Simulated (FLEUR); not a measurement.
# FeSi2 (Linzhiite) (P4/mmm) in FLEUR: notebook

One crystal, FeSi2 (Linzhiite), is run at these levels: PBEsol; tasks: band structure.

Everything below comes from runs of FLEUR MaX-R8.1 (later development tree). Logs are shortened: lines on timing, memory, paths and dates and some standing lists are left out, and cuts for length are marked.

**1. The structure**

The structure is tetragonal, space group P4/mmm (No. 123). Conventional cell: a = 2.771 Å, b = 2.771 Å, c = 5.294 Å, α = 90.00°, β = 90.00°, γ = 90.00°. Around Fe (site symmetry 4/mmm) lie 8 Si at 2.43 Å and 4 Fe at 2.77 Å. Around Si (site symmetry 4mm) lie 4 Fe at 2.43 Å and 5 Si at 2.44 to 2.77 Å.

**2. Band structure, PBEsol, collinear spin, ferromagnetic start**

Contents of inp.xml:

```xml
<?xml version="1.0" encoding="UTF-8" standalone="no"?>
<fleurInput fleurInputVersion="0.39">
   <comment>
      FeSi2                                                                                               
   </comment>
   <calculationSetup>
      <cutoffs Kmax="5.54" Gmax="17.2" GmaxXC="17.2" numbands="0"/>
      <scfLoop itmax="60" minDistance="0.00001" maxIterBroyd="15" imix="Anderson" alpha="0.05" precondParam="0.0" spinf="2.0" sdNocoIR="T"/>
      <coreElectrons ctail="T" frcor="F" kcrel="0" coretail_lmax="0"/>
      <xcFunctional name="PBEs" relativisticCorrections="F"/>
      <magnetism jspins="2"/>
      <soc l_soc="F" theta="0.0" phi="0.0" spav="F"/>
      <expertModes spex="0" secvar="F"/>
      <geometryOptimization l_f="F" forcealpha="1.0" forcemix="BFGS" epsdisp="0.00001" epsforce="0.00001"/>
      <ldaU l_linMix="F" mixParam="0.05" spinf="1.0"/>
   </calculationSetup>
   <cell>
      <bzIntegration valenceElectrons="40.0" mode="hist" fermiSmearingEnergy="0.00183747">
         <kPointListSelection listName="default-1"/>
         <!-- k-points included here -->
         <xi:include xmlns:xi="http://www.w3.org/2001/XInclude" href="kpts.xml"> </xi:include>
      </bzIntegration>
      <!-- symmetry operations included here -->
      <xi:include xmlns:xi="http://www.w3.org/2001/XInclude" href="sym.xml"> </xi:include>
      <bulkLattice scale="1.0">
         <bravaisMatrix>
[... 32 lines left out ...]
         <energyParameters s="3" p="3" d="3" f="4"/>
         <lo type="SCLO" l="0" n="2" eDeriv="0"/>
         <lo type="SCLO" l="1" n="2" eDeriv="0"/>
         <lo type="SCLO" l="2" n="3" eDeriv="2"/>
         <lo type="SCLO" l="3" n="4" eDeriv="2"/>
      </species>
   </atomSpecies>
   <atomGroups>
      <atomGroup species="Iron (Fe) 3.000">
         <relPos label="                   1">.0000000000 .0000000000 .0000000000</relPos>
         <force calculate="T" relaxXYZ="TTT"/>
      </atomGroup>
      <atomGroup species="Silicon (Si)">
         <relPos label="                   2">1.000/2.000 1.000/2.000 -.2700000000</relPos>
         <relPos label="                   3">1.000/2.000 1.000/2.000 .2700000000</relPos>
         <force calculate="T" relaxXYZ="TTT"/>
      </atomGroup>
   </atomGroups>
   <output dos="F" band="F" slice="F">
      <checks vchk="F" cdinf="F"/>
      <bandDOS minEnergy="-.5*Htr" maxEnergy="0.5*Htr" sigma="0.015" storeEVData="T"/>
      <vacuumDOS vacdos="F" integ="F" star="F" nstars="0" locx1="0.0" locy1="0.0" locx2="0.0" locy2="0.0" nstm="0" tworkf="0.0"/>
      <unfoldingBand unfoldBand="F" supercellX="1" supercellY="1" supercellZ="1"/>
      <plotting iplot="0" polar="F">
         <plot TwoD="T" vec1="  1.0  0.0  0.0" vec2="  0.0  1.0  0.0" vec3="  0.0  0.0  1.0" zero="  0.0  0.0  0.0" file="plot"/>
      </plotting>
      <chargeDensitySlicing numkpt="0" minEigenval="0.0" maxEigenval="0.0" nnne="0" pallst="F"/>
      <specialOutput eonly="F"/>
      <moessbauerParams electricFieldGradient="T" isomerShift="T" coreHyperfine="T" valenceHyperfine="T"/>
      <magneticCircularDichroism mcd="F" energyLo="-10.0" energyUp="0.0"/>
   </output>
  <!-- We include the file relax.xml here to enable relaxations (see documentation) -->
  <xi:include xmlns:xi="http://www.w3.org/2001/XInclude" href="relax.xml"> <xi:fallback/> </xi:include>
</fleurInput>
```

Contents of crystal.txt:

```
FeSi2
&input cartesian=F /
2.7706398299  0.0000000000  0.0000000000
0.0000000000  2.7706398299  0.0000000000
0.0000000000  0.0000000000  5.2935324321
1.8897261246
1.0 1.0 1.0

3
26 0.0000000000  0.0000000000  0.0000000000 : 3.000
14 0.5000000000  0.5000000000  0.7300000000
14 0.5000000000  0.5000000000  0.2700000000

&kpt div1=10 div2=10 div3=5 gamma=T /
```

Contents of inp.xml (bands):

```
<?xml version="1.0" encoding="UTF-8" standalone="no"?>
<fleurInput fleurInputVersion="0.39">
   <comment>
      FeSi2                                                                                               
   </comment>
   <calculationSetup>
      <cutoffs Kmax="5.54" Gmax="17.2" GmaxXC="17.2" numbands="0"/>
      <scfLoop itmax="60" minDistance="0.00001" maxIterBroyd="15" imix="Anderson" alpha="0.05" precondParam="0.0" spinf="2.0" sdNocoIR="T"/>
      <coreElectrons ctail="T" frcor="F" kcrel="0" coretail_lmax="0"/>
      <xcFunctional name="PBEs" relativisticCorrections="F"/>
      <magnetism jspins="2"/>
      <soc l_soc="F" theta="0.0" phi="0.0" spav="F"/>
      <expertModes spex="0" secvar="F"/>
      <geometryOptimization l_f="F" forcealpha="1.0" forcemix="BFGS" epsdisp="0.00001" epsforce="0.00001"/>
      <ldaU l_linMix="F" mixParam="0.05" spinf="1.0"/>
   </calculationSetup>
   <cell>
      <bzIntegration valenceElectrons="40.0" mode="hist" fermiSmearingEnergy="0.00183747">
         <kPointListSelection listName="path-1"/>
         <!-- k-points included here -->
         <xi:include xmlns:xi="http://www.w3.org/2001/XInclude" href="kpts.xml"> </xi:include>
      </bzIntegration>
      <!-- symmetry operations included here -->
      <xi:include xmlns:xi="http://www.w3.org/2001/XInclude" href="sym.xml"> </xi:include>
      <bulkLattice scale="1.0">
         <bravaisMatrix>
[... 31 lines left out ...]
         </electronConfig>
         <energyParameters s="3" p="3" d="3" f="4"/>
         <lo type="SCLO" l="0" n="2" eDeriv="0"/>
         <lo type="SCLO" l="1" n="2" eDeriv="0"/>
         <lo type="SCLO" l="2" n="3" eDeriv="2"/>
         <lo type="SCLO" l="3" n="4" eDeriv="2"/>
      </species>
   </atomSpecies>
   <atomGroups>
      <atomGroup species="Iron (Fe) 3.000">
         <relPos label="                   1">.0000000000 .0000000000 .0000000000</relPos>
         <force calculate="T" relaxXYZ="TTT"/>
      </atomGroup>
      <atomGroup species="Silicon (Si)">
         <relPos label="                   2">1.000/2.000 1.000/2.000 -.2700000000</relPos>
         <relPos label="                   3">1.000/2.000 1.000/2.000 .2700000000</relPos>
         <force calculate="T" relaxXYZ="TTT"/>
      </atomGroup>
   </atomGroups>
   <output dos="F" band="T" slice="F">
      <checks vchk="F" cdinf="F"/>
      <bandDOS minEnergy="-.5*Htr" maxEnergy="0.5*Htr" sigma="0.015" storeEVData="T"/>
      <vacuumDOS vacdos="F" integ="F" star="F" nstars="0" locx1="0.0" locy1="0.0" locx2="0.0" locy2="0.0" nstm="0" tworkf="0.0"/>
      <unfoldingBand unfoldBand="F" supercellX="1" supercellY="1" supercellZ="1"/>
      <plotting iplot="0" polar="F">
         <plot TwoD="T" vec1="  1.0  0.0  0.0" vec2="  0.0  1.0  0.0" vec3="  0.0  0.0  1.0" zero="  0.0  0.0  0.0" file="plot"/>
      </plotting>
      <chargeDensitySlicing numkpt="0" minEigenval="0.0" maxEigenval="0.0" nnne="0" pallst="F"/>
      <specialOutput eonly="F"/>
      <moessbauerParams electricFieldGradient="T" isomerShift="T" coreHyperfine="T" valenceHyperfine="T"/>
      <magneticCircularDichroism mcd="F" energyLo="-10.0" energyUp="0.0"/>
   </output>
  <!-- We include the file relax.xml here to enable relaxations (see documentation) -->
  <xi:include xmlns:xi="http://www.w3.org/2001/XInclude" href="relax.xml"> <xi:fallback/> </xi:include>
</fleurInput>
```

Potentials or basis: all-electron, FLAPW.

On the command line:

```console
inpgen -f crystal.txt -profile fastHighL
# inp.xml edited to the form shown
fleur_MPI
fleur_MPI   # second run, on inp.xml (bands)
```

What it wrote:

```text
Welcome to FLEUR        (www.flapw.de)
      MaX-Release 8.1          (www.max-centre.eu)

 ========== k-point set info ==========
 Selected k-point list: default-1
 k-point list type: mesh
 10 x 10 x 5
 Number of k points: 63

 ------------Calculation Setup---------------------------
 Number of MPI-tasks      :            1
 Number of PE/node        :            1
 Number of OMP-threads    :            1
 Most efficient MPI parallelization for:
           1           3           7           9          21          63
 Additional eigenvalue parallelization possible
 Number of basis functions:          915
 Approximate size of matrices (H+S) per k-point:         0.012 GB
 --------------------------------------------------------
 Iteration:     1   Distance:      27.91179592 me/bohr^3
 Iteration:     2   Distance:      24.18335090 me/bohr^3
 Iteration:     3   Distance:      19.59787965 me/bohr^3
 Iteration:     4   Distance:      10.15595377 me/bohr^3
 Iteration:     5   Distance:       9.26523820 me/bohr^3
 Iteration:     6   Distance:       9.62089814 me/bohr^3
 Iteration:     7   Distance:       9.31693193 me/bohr^3
 Iteration:     8   Distance:       8.41875633 me/bohr^3
 Iteration:     9   Distance:       8.43768535 me/bohr^3
 Iteration:    10   Distance:       7.25561885 me/bohr^3
[... 20 lines left out ...]
 Iteration:    31   Distance:       0.00362128 me/bohr^3
 Iteration:    32   Distance:       0.00319102 me/bohr^3
 Iteration:    33   Distance:       0.00194696 me/bohr^3
 Iteration:    34   Distance:       0.00044932 me/bohr^3
 Iteration:    35   Distance:       0.00156045 me/bohr^3
 Iteration:    36   Distance:       0.00096955 me/bohr^3
 Iteration:    37   Distance:       0.00018805 me/bohr^3
 Iteration:    38   Distance:       0.00021876 me/bohr^3
 Iteration:    39   Distance:       0.00002978 me/bohr^3
 Iteration:    40   Distance:       0.00000165 me/bohr^3

 ********************************************************************
 Run finished successfully
 Stop message:
   all done
 ********************************************************************
```

It took 22 min on 1 thread of Arm Neoverse V2, shared host; peak memory 0.13 GiB.

Results:

```
Free energy                                           : -50360.4428 eV
Band gap along the path                               : none (metal or under the smearing width)
Net moment                                            : 0.12 μB per cell
Site moments                                          : Fe +0.13; Si -0.00 μB
Valence electrons inside the program's atomic spheres : Fe 14.30; Si 9.16 (radii Fe 2.01, Si 1.77 bohr)
```

Levels at the corners of the path, in eV from the Fermi level:
Spin up:
| point | band 17 | band 18 | band 19 | band 20 | band 21 | band 22 | band 23 | band 24 |
| --- | --- | --- | --- | --- | --- | --- | --- | --- |
| Γ | -1.47 | -1.37 | -1.37 | -0.60 | 4.13 | 4.13 | 5.91 | 7.03 |
| X | -3.56 | -2.82 | -1.87 | -0.99 | 0.05 | 1.05 | 2.16 | 7.77 |
| M | -4.13 | -3.18 | -1.95 | -0.38 | -0.01 | 2.47 | 3.06 | 3.06 |
| Γ | -1.47 | -1.37 | -1.37 | -0.60 | 4.13 | 4.13 | 5.91 | 7.03 |
| Z | -2.22 | -1.42 | -1.42 | -0.60 | 2.09 | 5.15 | 5.15 | 6.18 |
| R | -2.88 | -2.19 | -1.87 | -1.00 | 0.39 | 2.06 | 4.27 | 4.88 |
| A | -3.12 | -3.12 | -1.59 | -0.01 | 0.47 | 0.47 | 1.45 | 2.11 |
| Z | -2.22 | -1.42 | -1.42 | -0.60 | 2.09 | 5.15 | 5.15 | 6.18 |
| X | -3.56 | -2.82 | -1.87 | -0.99 | 0.05 | 1.05 | 2.16 | 7.77 |
| R | -2.88 | -2.19 | -1.87 | -1.00 | 0.39 | 2.06 | 4.27 | 4.88 |
| M | -4.13 | -3.18 | -1.95 | -0.38 | -0.01 | 2.47 | 3.06 | 3.06 |
| A | -3.12 | -3.12 | -1.59 | -0.01 | 0.47 | 0.47 | 1.45 | 2.11 |
Spin down:
```
point  band 16  band 17  band 18  band 19  band 20  band 21  band 22  band 23  band 24  band 25
    Γ    -3.04    -1.37    -1.30    -1.30    -0.52     4.12     4.12     5.91     7.07     7.75
    X    -4.17    -3.57    -2.69    -1.81    -0.90     0.22     1.11     2.26     7.78     7.82
    M    -4.13    -4.13    -3.17    -1.88    -0.40     0.28     2.53     3.07     3.07     3.14
    Γ    -3.04    -1.37    -1.30    -1.30    -0.52     4.12     4.12     5.91     7.07     7.75
    Z    -3.02    -2.23    -1.34    -1.34    -0.52     2.17     5.14     5.14     6.19     6.19
    R    -5.71    -2.84    -2.05    -1.80    -0.91     0.61     2.06     4.31     4.89     7.33
    A    -4.66    -3.12    -3.12    -1.50     0.28     0.53     0.53     1.44     2.15     3.62
    Z    -3.02    -2.23    -1.34    -1.34    -0.52     2.17     5.14     5.14     6.19     6.19
    X    -4.17    -3.57    -2.69    -1.81    -0.90     0.22     1.11     2.26     7.78     7.82
    R    -5.71    -2.84    -2.05    -1.80    -0.91     0.61     2.06     4.31     4.89     7.33
    M    -4.13    -4.13    -3.17    -1.88    -0.40     0.28     2.53     3.07     3.07     3.14
    A    -4.66    -3.12    -3.12    -1.50     0.28     0.53     0.53     1.44     2.15     3.62
```

Core levels (eV from the Fermi level):
```csv
atom,levels
1 Fe,"1s1/2 -6983.4, 2s1/2 -811.7, 2p1/2 -699.2, 2p3/2 -686.8"
2 Si,1s1/2 -1777.5
3 Si,1s1/2 -1777.5
```

[end of part 1 of 2]
